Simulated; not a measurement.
# Sr2CuO3 (Immm): a series of runs

Runs on Sr2CuO3. Level: LDA. Tasks: single point, equation of state.

All numbers are computed with an electronic-structure code; they aren't measurements. Logs are shortened: lines on timing, memory, paths and dates and some standing lists are left out, and cuts for length are marked.

### Step 1. The structure

The structure is orthorhombic, space group Immm (No. 71). Conventional cell: a = 3.485 Å, b = 3.912 Å, c = 12.688 Å, α = 90.00°, β = 90.00°, γ = 90.00°. Around Sr (site symmetry mm2) lie 7 O at 2.52 to 2.62 Å. Cu (site symmetry mmm) is surrounded by 4 O at 1.95 to 1.96 Å. O (site symmetry mmm) is surrounded by 2 Cu at 1.96 Å. O (site symmetry mm2) has 1 Cu at 1.95 Å as nearest neighbours.

### Step 2. Single point, LDA, 13.55 Å³/atom (volume scaled by 0.94)

The input, input.yaml:

```yaml
crystal:
  lattice:
    - [-1.7069287944, 1.9160704286, 6.2144942737]
    - [1.7069287944, -1.9160704286, 6.2144942737]
    - [1.7069287944, 1.9160704286, -6.2144942737]
  atoms:
    - { symbol: Sr, position: [0.8524, 0.3524, 0.5] }
    - { symbol: Sr, position: [0.1476, 0.6476, 0.5] }
    - { symbol: Cu, position: [0.5, 0.0, 0.5] }
    - { symbol: O, position: [0.0, 0.0, 0.0] }
    - { symbol: O, position: [0.654, 0.154, 0.5] }
    - { symbol: O, position: [0.346, 0.846, 0.5] }
hamiltonian:
  xc: lda
  pseudopotentials: { kind: paw }
kpoints:
  mp_grid: { grid: [10, 10, 10] }
scf:
  occupations: { method: fermi_dirac, width: 0.05 }
output:
  forces: true
  stress: true
  eigenvalues: true
```

Potentials or basis: built-in PAW.

The run is started by

```bash
$ dft run input.yaml --threads 2 --pin off --max-ram 5120MiB --backend cpu --events-out ev --progress --plain --runs-dir out
```

Log:

```text
Warning: RAYON_NUM_THREADS=2 ignored (pool sized by the plan → 2); use --threads N
basis.fft_grid_basis auto: the FFT boxes are laid along the combinations [[1, 0, 1], [0, 1, 1], [0, 0, 1]] of the cell's own vectors, 3.832, 3.414 and 6.723 Å long. The dense box has 27×24×45 points. Along the cell's own vectors, as sized, it would have 45×45×45, 3.12 times as many. Of the 8 symmetry operations that the crystal satisfies within crystal.symmetry.tolerance (time reversal apart; of a slab, those that keep its plane) the dense box along the cell's own vectors carries 8, and the one as laid loses 6 of those. basis.fft_grid_basis: typed keeps the cell's own vectors: state it where this run's energies or levels are differenced outside the engine with another run's, or held beside a run that keeps those vectors.
Engine: dft, aarch64-unknown-linux-gnu
Pseudopotentials: kind: paw
Pseudopotential: Sr, paw, valence charge 10, recommended cutoff 420 eV (normal), Sr.paw
Pseudopotential: Cu, paw, valence charge 19, recommended cutoff 420 eV (normal), Cu.paw
Pseudopotential: O, paw, valence charge 6, recommended cutoff 420 eV (normal), O.paw
Functional definition: SPW92
  exchange = slater_x
  correlation = pw_c
Crystal: 6 atoms, lattice volume = 81.300 Å³
Basis set: ecut = 420 eV, 1595 PW (Γ), FFT grids on a1+a3, a2+a3, a3
Bands: 35, of which v1, the nominal top of the filled ones, is band 29 counted from 1 (28 counted from 0)
Symmetry: 8 space group operations
Space group: Immm (ITA 71), of the structure as read, at distance tolerance 4.3e-5 Å
k-points: 171 of 1000
Non-local potential: Sr, projectors of the file, l = 0: 3, l = 1: 2, l = 2: 2
Non-local potential: Cu, projectors of the file, l = 0: 3, l = 1: 2, l = 2: 3, l = 3: 1
Non-local potential: O, projectors of the file, l = 0: 2, l = 1: 2, l = 2: 1
PAW form: soft (Blöchl's): semilocal exchange-correlation on the pseudo side does not see the compensation charge
PAW frozen core: Sr, regenerated for the run's functional, and the local potential with it (the file was generated under x = pbe(κ = 0.804, μ = 0.2195149727645171), c = pbe(β = 0.06672455060314922))
PAW frozen core: Cu, regenerated for the run's functional, and the local potential with it (the file was generated under x = pbe(κ = 0.804, μ = 0.2195149727645171), c = pbe(β = 0.06672455060314922))
PAW frozen core: O, regenerated for the run's functional, and the local potential with it (the file was generated under x = pbe(κ = 0.804, μ = 0.2195149727645171), c = pbe(β = 0.06672455060314922))
PAW one-centre angular grid: Sr, 110 points (default); XC on 64 Gauss nodes
PAW one-centre angular grid: Cu, 590 points (default); XC on 64 Gauss nodes
PAW one-centre angular grid: O, 110 points (default); XC on 64 Gauss nodes
Initial density: superposition of atomic densities (neutral atoms: chi_scale 0, normalization atom), corrected by the library's trained network
Initial wavefunctions: pseudopotential atomic-orbital guess
Functional: x = slater, c = lda
SCF iter   1: F=—  HF=-15115.954630 eV  |F-HF|=—  |Δ(HF+E_count)|=         —  Δρ=1.73e-2  dr2=2.03e-1  ethr=1.77e-3  ⟨swp⟩=8.7  Hψ=30826  notcnv=0  defer=8
preconditioner: auto → Resta (q_TF=auto, 2.572 Å⁻¹)  ε∞=5.3  [insulator: Δε(μ)=0.365 eV  Ē_g=13.274 eV  σ=0.050 eV  W_gap=0.94  n_scr=24 (ndim 8)  ℏωp=27.6 eV  f_vac=0.008  D(μ)=0.07/eV (n_scr^D=0)  ε∞_Penn≈5.3]
SCF iter   2: F=—  HF=-15115.907459 eV  |F-HF|=—  |Δ(HF+E_count)|=   4.72e-2  Δρ=5.32e-3  dr2=2.44e-2  ethr=3.56e-4  ⟨swp⟩=2.0  Hψ=10422  notcnv=0  defer=238
SCF iter   3: F=—  HF=-15115.902073 eV  |F-HF|=—  |Δ(HF+E_count)|=   5.39e-3  Δρ=2.21e-3  dr2=2.54e-3  ethr=4.29e-5  ⟨swp⟩=2.0  Hψ=8288  notcnv=0  defer=70
automatic band count: iteration 3 solves 34 bands in place of 35: the levels show a gap, and the empty bands left out lie too high to hold charge; the band table lists the bands solved (type scf.n_extra_bands for more)
SCF iter   4: F=—  HF=-15115.901425 eV  |F-HF|=—  |Δ(HF+E_count)|=   6.47e-4  Δρ=7.64e-4  dr2=3.30e-4  ethr=4.45e-6  ⟨swp⟩=2.0  Hψ=8148  notcnv=0  defer=70
SCF iter   5: F=—  HF=-15115.901348 eV  |F-HF|=—  |Δ(HF+E_count)|=   7.76e-5  Δρ=1.13e-4  dr2=1.28e-5  ethr=5.79e-7  ⟨swp⟩=2.7  Hψ=9345  notcnv=0  defer=70
SCF iter   6: F=—  HF=-15115.901347 eV  |F-HF|=—  |Δ(HF+E_count)|=   5.20e-7  Δρ=3.78e-5  dr2=9.86e-7  ethr=2.25e-8  ⟨swp⟩=2.2  Hψ=8689  notcnv=0  defer=70
SCF iter   7: F=-15115.901347 eV  HF=-15115.901347 eV  |F-HF|=1.64e-8  |Δ(HF+E_count)|=   1.00e-7  Δρ=8.64e-6  dr2=6.32e-8  ethr=1.75e-10  ⟨swp⟩=8.6  Hψ=29180  notcnv=0
SCF 1 converged in 7 iterations: F = -15115.901347 eV  dr2 = 6.32e-8
SCF converged after 7 iterations
Free energy (F): -15115.901347 eV
Harris-Foulkes:  -15115.901347 eV  (|F-HF|=1.64e-8)
Internal energy: -15115.900308 eV  (E = F + TS)
E sigma→0 (E₀):  -15115.900828 eV
Entropy (-TS):   -0.001039 eV (-0.173 meV/atom)
Fermi energy:    10.976021 eV
--- Per-component energies (eV) ---
  E_band       = -536.889335
  E_kinetic    = 1320.882915
  E_local      = -7929.506809  (includes V_loc(G=0)·N_el)
  E_nonlocal   = 954.331915
  E_hartree    = 3241.642809
  E_xc         = -654.923675
  E_vxc        = -725.604116  (∫ρ·V_xc dr)
  E_paw        = -7224.034106  (= ΣΔE_a)
  E_vpaw       = -640.301418  (= ΣTr[D̂ρ^β])
  E_aug_tail   = 0.007585  (compensation charges beyond the density's cutoff)
  E_ewald      = -4825.629638
  E_core_change = 1.328695  (= ΣΔE_core)
  E_smearing   = -0.001039  (= −TS)
  E_closure    = -0.000000  (closes the sum)
  Σ components = -15115.901347   (vs F -15115.901347, Δ=0.00e0)
--- Forces (eV/Å), atoms counted from 1 ---
  atom   1  Sr     0.00000000     0.00000000     0.09390126
  atom   2  Sr     0.00000000     0.00000000    -0.09390126
  atom   3  Cu     0.00000000     0.00000000     0.00000000
  atom   4  O      0.00000000     0.00000000     0.00000000
  atom   5  O      0.00000000     0.00000000     0.04937792
  atom   6  O      0.00000000     0.00000000    -0.04937792
  max |Σ_I F_I| component: 0.00e0 eV/Å
--- Stress (GPa, compression-positive) ---
        1.451290       0.000000       0.000000
        0.000000       1.789133       0.000000
        0.000000       0.000000      -0.631161
  P = ⅓ Tr σ = 0.8698 GPa (8.698 kbar)
--- Band table (eV; the first three rows and the last of 171) ---
  k-point 0: bands = ["-101.3695", "-59.2646", "-59.2540", "-59.0292", "-22.5885", "-22.4525", "-7.7187", "-6.6378", "-6.4143", "-4.7250", "-4.5059", "-4.3715", "-4.2519", "-4.1842", "-4.0278", "5.7896", "6.1453", "6.6596", "7.1036", "7.2972", "7.3718", "7.6939", "7.8327", "8.6798", "8.8730", "9.0745", "9.3010", "9.4094", "9.5034", "12.6182", "13.8385", "14.7383", "16.4582", "16.5519"]
  k-point 1: bands = ["-101.3695", "-59.2646", "-59.2540", "-59.0293", "-22.5706", "-22.4454", "-7.6784", "-6.7881", "-6.5920", "-4.6698", "-4.5209", "-4.3622", "-4.1399", "-4.0848", "-3.9913", "5.6612", "5.9016", "6.4102", "7.1814", "7.2000", "7.2037", "7.4982", "8.0975", "8.5589", "8.8018", "8.8792", "9.1665", "9.3719", "9.8808", "12.9586", "14.2097", "15.2106", "16.4476", "16.8913"]
  k-point 2: bands = ["-101.3695", "-59.2646", "-59.2540", "-59.0296", "-22.5242", "-22.4273", "-7.6041", "-6.9623", "-6.8241", "-4.8015", "-4.6668", "-4.3584", "-3.9889", "-3.9309", "-3.8462", "5.1035", "5.7314", "6.0360", "6.7967", "7.0104", "7.2839", "7.5132", "7.8041", "8.6419", "8.7932", "8.9208", "9.0309", "9.2418", "10.6233", "13.6775", "14.9933", "15.8647", "16.4823", "16.8946"]
  k-point 170: bands = ["-101.3695", "-59.2646", "-59.2540", "-59.0292", "-22.5600", "-22.4819", "-7.8523", "-6.5106", "-6.1399", "-4.7614", "-4.6804", "-4.4663", "-4.4303", "-4.1891", "-3.8426", "5.7490", "6.1856", "7.0596", "7.1355", "7.2666", "7.3414", "7.7108", "7.8330", "8.0152", "8.7410", "8.8441", "9.4215", "9.5087", "9.6310", "13.0302", "14.8866", "14.8911", "15.7922", "16.0570"]
```

Wall time 14 s (2 threads of Arm Neoverse V1, shared host); peak memory 0.58 GiB.

Results:

```yaml
Free_energy: -15115.9013 eV
Pressure: 0.9 GPa
Largest_force: 0.094 eV/Å
Band_gap_on_the_k_mesh: none (metal or under the smearing width)
```

Caveat: the pressure holds a Pulay correction of +0.6 GPa for the finite cutoff; an odd number of electrons without spin polarisation forces a metal; a magnetic or distorted state may lie lower; the run has no spin polarisation; semilocal functionals often make such compounds metallic where correlation or magnetic order opens a gap, which also shifts bond lengths; the PAW data sets come from PBE, with cores solved anew for the run's functional, which leaves a small shift of forces and pressure.

### Step 3. Single point, LDA, 13.84 Å³/atom (volume scaled by 0.96)

input.yaml: that of step 2 with these lines changed.

```diff
@@ -2,5 +2,5 @@
   lattice:
-    - [-1.7069287944, 1.9160704286, 6.2144942737]
-    - [1.7069287944, -1.9160704286, 6.2144942737]
-    - [1.7069287944, 1.9160704286, -6.2144942737]
+    - [-1.7189498158, 1.929564327, 6.2582597598]
+    - [1.7189498158, -1.929564327, 6.2582597598]
+    - [1.7189498158, 1.929564327, -6.2582597598]
   atoms:
```

Potentials or basis: built-in PAW.

The run is started by

```bash
$ dft run input.yaml --threads 2 --pin off --max-ram 5120MiB --backend cpu --events-out ev --progress --plain --runs-dir out
```

It took 14 s on 2 threads of Arm Neoverse V1, shared host; peak memory 0.59 GiB.

The run converged. Its results:

- Free energy: -15115.8961 eV
- Pressure: -1.8 GPa
- Largest force: 0.125 eV/Å
- Band gap on the k mesh: none (metal or under the smearing width)

Caveat: the pressure holds a Pulay correction of +0.6 GPa for the finite cutoff; an odd number of electrons without spin polarisation forces a metal; a magnetic or distorted state may lie lower; the run has no spin polarisation; semilocal functionals often make such compounds metallic where correlation or magnetic order opens a gap, which also shifts bond lengths; the PAW data sets come from PBE, with cores solved anew for the run's functional, which leaves a small shift of forces and pressure.

### Step 4. Single point, LDA, 14.13 Å³/atom (volume scaled by 0.98)

input.yaml: that of step 3 with these lines changed.

```diff
@@ -2,5 +2,5 @@
   lattice:
-    - [-1.7189498158, 1.929564327, 6.2582597598]
-    - [1.7189498158, -1.929564327, 6.2582597598]
-    - [1.7189498158, 1.929564327, -6.2582597598]
+    - [-1.7308050168, 1.9428720877, 6.3014215359]
+    - [1.7308050168, -1.9428720877, 6.3014215359]
+    - [1.7308050168, 1.9428720877, -6.3014215359]
   atoms:
```

The run is started by

```bash
$ dft run input.yaml --threads 2 --pin off --max-ram 5120MiB --backend cpu --events-out ev --progress --plain --runs-dir out
```

Run time: 14 s. Hardware: 2 threads of Arm Neoverse V1, shared host; peak memory 0.6 GiB.

Results (log left out):

```
Free energy            : -15115.8636 eV
Pressure               : -4.2 GPa
Largest force          : 0.153 eV/Å
Band gap on the k mesh : none (metal or under the smearing width)
```

Caveat: the pressure holds a Pulay correction of +0.6 GPa for the finite cutoff; an odd number of electrons without spin polarisation forces a metal; a magnetic or distorted state may lie lower; the run has no spin polarisation; semilocal functionals often make such compounds metallic where correlation or magnetic order opens a gap, which also shifts bond lengths; the PAW data sets come from PBE, with cores solved anew for the run's functional, which leaves a small shift of forces and pressure.

### Step 5. Single point, LDA, 14.41 Å³/atom

input.yaml: that of step 4 with these lines changed.

```diff
@@ -2,5 +2,5 @@
   lattice:
-    - [-1.7308050168, 1.9428720877, 6.3014215359]
-    - [1.7308050168, -1.9428720877, 6.3014215359]
-    - [1.7308050168, 1.9428720877, -6.3014215359]
+    - [-1.7425, 1.956, 6.344]
+    - [1.7425, -1.956, 6.344]
+    - [1.7425, 1.956, -6.344]
   atoms:
@@ -23 +23,5 @@
   eigenvalues: true
+  write_density: true
+  write_potential: true
+  elf: true
+  volumetric_format: npy
```

The run is started by

```bash
$ dft run input.yaml --threads 2 --pin off --max-ram 5120MiB --backend cpu --events-out ev --progress --plain --runs-dir out
```

Wall time 23 s (2 threads of Arm Neoverse V1, shared host); peak memory 0.61 GiB.

It converged, with:

```yaml
Free_energy: -15115.8069 eV
Pressure: -6.3 GPa
Largest_force: 0.190 eV/Å
Band_gap_on_the_k_mesh: none (metal or under the smearing width)
```

Caveat: the pressure holds a Pulay correction of +0.6 GPa for the finite cutoff; an odd number of electrons without spin polarisation forces a metal; a magnetic or distorted state may lie lower; the run has no spin polarisation; semilocal functionals often make such compounds metallic where correlation or magnetic order opens a gap, which also shifts bond lengths; the PAW data sets come from PBE, with cores solved anew for the run's functional, which leaves a small shift of forces and pressure.

### Step 6. Single point, LDA, 14.70 Å³/atom (volume scaled by 1.02)

input.yaml: that of step 5 with these lines changed.

```diff
@@ -2,5 +2,5 @@
   lattice:
-    - [-1.7425, 1.956, 6.344]
-    - [1.7425, -1.956, 6.344]
-    - [1.7425, 1.956, -6.344]
+    - [-1.7540400714, 1.9689540199, 6.3860144694]
+    - [1.7540400714, -1.9689540199, 6.3860144694]
+    - [1.7540400714, 1.9689540199, -6.3860144694]
   atoms:
@@ -23,5 +23 @@
   eigenvalues: true
-  write_density: true
-  write_potential: true
-  elf: true
-  volumetric_format: npy
```

Potentials or basis: built-in PAW.

The run is started by

```bash
$ dft run input.yaml --threads 2 --pin off --max-ram 5120MiB --backend cpu --events-out ev --progress --plain --runs-dir out
```

Wall time 15 s (2 threads of Arm Neoverse V1, shared host); peak memory 0.6 GiB.

The run converged. Its results:

- Free energy: -15115.7288 eV
- Pressure: -8.2 GPa
- Largest force: 0.256 eV/Å
- Band gap on the k mesh: none (metal or under the smearing width)

Caveat: the pressure holds a Pulay correction of +0.6 GPa for the finite cutoff; an odd number of electrons without spin polarisation forces a metal; a magnetic or distorted state may lie lower; the run has no spin polarisation; semilocal functionals often make such compounds metallic where correlation or magnetic order opens a gap, which also shifts bond lengths; the PAW data sets come from PBE, with cores solved anew for the run's functional, which leaves a small shift of forces and pressure.

### Step 7. Single point, LDA, 14.99 Å³/atom (volume scaled by 1.04)

input.yaml: that of step 6 with these lines changed.

```diff
@@ -2,5 +2,5 @@
   lattice:
-    - [-1.7540400714, 1.9689540199, 6.3860144694]
-    - [1.7540400714, -1.9689540199, 6.3860144694]
-    - [1.7540400714, 1.9689540199, -6.3860144694]
+    - [-1.7654302612, 1.9817397939, 6.4274832578]
+    - [1.7654302612, -1.9817397939, 6.4274832578]
+    - [1.7654302612, 1.9817397939, -6.4274832578]
   atoms:
```

The run is started by

```bash
$ dft run input.yaml --threads 2 --pin off --max-ram 5120MiB --backend cpu --events-out ev --progress --plain --runs-dir out
```

It took 17 s on 2 threads of Arm Neoverse V1, shared host; peak memory 0.61 GiB.

It converged, with:

* Free energy: -15115.6314 eV
* Pressure: -9.8 GPa
* Largest force: 0.316 eV/Å
* Band gap on the k mesh: none (metal or under the smearing width)

Caveat: the pressure holds a Pulay correction of +0.6 GPa for the finite cutoff; an odd number of electrons without spin polarisation forces a metal; a magnetic or distorted state may lie lower; the run has no spin polarisation; semilocal functionals often make such compounds metallic where correlation or magnetic order opens a gap, which also shifts bond lengths; the PAW data sets come from PBE, with cores solved anew for the run's functional, which leaves a small shift of forces and pressure.

### Step 8. Single point, LDA, 15.28 Å³/atom (volume scaled by 1.06)

input.yaml: that of step 7 with these lines changed.

```diff
@@ -2,5 +2,5 @@
   lattice:
-    - [-1.7654302612, 1.9817397939, 6.4274832578]
-    - [1.7654302612, -1.9817397939, 6.4274832578]
-    - [1.7654302612, 1.9817397939, -6.4274832578]
+    - [-1.7766753431, 1.9943626807, 6.4684237454]
+    - [1.7766753431, -1.9943626807, 6.4684237454]
+    - [1.7766753431, 1.9943626807, -6.4684237454]
   atoms:
@@ -23 +23,5 @@
   eigenvalues: true
+  write_density: true
+  write_potential: true
+  elf: true
+  volumetric_format: npy
```

The run is started by

```bash
$ dft run input.yaml --threads 2 --pin off --max-ram 5120MiB --backend cpu --events-out ev --progress --plain --runs-dir out
```

It took 26 s on 2 threads of Arm Neoverse V1, shared host; peak memory 0.63 GiB.

The run converged. Its results:

| Quantity | Value |
| --- | --- |
| Free energy | -15115.5172 eV |
| Pressure | -11.3 GPa |
| Largest force | 0.370 eV/Å |
| Band gap on the k mesh | none (metal or under the smearing width) |

Caveat: the pressure holds a Pulay correction of +0.6 GPa for the finite cutoff; an odd number of electrons without spin polarisation forces a metal; a magnetic or distorted state may lie lower; the run has no spin polarisation; semilocal functionals often make such compounds metallic where correlation or magnetic order opens a gap, which also shifts bond lengths; the PAW data sets come from PBE, with cores solved anew for the run's functional, which leaves a small shift of forces and pressure.

### Step 9. Equation of state, LDA

Potentials or basis: built-in PAW.

This step only gathers the single runs of the series.

Results:

```yaml
Equilibrium_volume: 13.64 Å³/atom
Bulk_modulus_at_fixed_shape_and_positions: 129 GPa
Pressure_derivative_of_the_bulk_modulus: 4.6
```

Energy against volume, from the lowest point:
```
volume (Å³/atom)  energy (meV/atom)
          13.550               0.00
          13.838               0.87
          14.127               6.29
          14.415              15.74
          14.703              28.76
          14.992              44.99
          15.280              64.03
```

Caveat: the cell was scaled at fixed shape and fractional positions, which overstates the stiffness of a crystal with free parameters, most of all of layers and chains; the run has no spin polarisation.
